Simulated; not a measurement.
MnAl under strain

Computed with DFT PBEsol, scalar-relativistic, plane waves, PAW. Run with 420 eV cutoff, 14×14×14 k-mesh, Gaussian smearing of 0.10 eV, collinear spin.

The relaxed crystal:

```yaml
crystal:
  lattice:
    - [2.91423, 0.00000, 0.00000]
    - [0.00000, 2.91423, 0.00000]
    - [0.00000, 0.00000, 2.91423]
  atoms:
    - { symbol: Mn, position: [0.50000, 0.50000, 0.50000] }
    - { symbol: Al, position: [0.00000, 0.00000, 0.00000] }
```

Deformation: all cell vectors scaled alike, the atoms relaxed, all within the symmetry that the strain leaves. Energies are extrapolated to zero smearing.

Q: Give the structure at -3.0 %.

A:
```yaml
crystal:
  lattice:
    - [2.82680, 0.00000, 0.00000]
    - [0.00000, 2.82680, 0.00000]
    - [0.00000, 0.00000, 2.82680]
  atoms:
    - { symbol: Mn, position: [0.50000, 0.50000, 0.50000] }
    - { symbol: Al, position: [0.00000, 0.00000, 0.00000] }
```
Space group Pm-3m (221), 57.1 meV/atom over the relaxed crystal.

Cost: 7 of the runs behind this (PBEsol single point; inputs of 2 atoms) took 5.3 to 6.8 s of wall time each (median 5.5 s), on one thread (processor not recorded). The program was a development build.
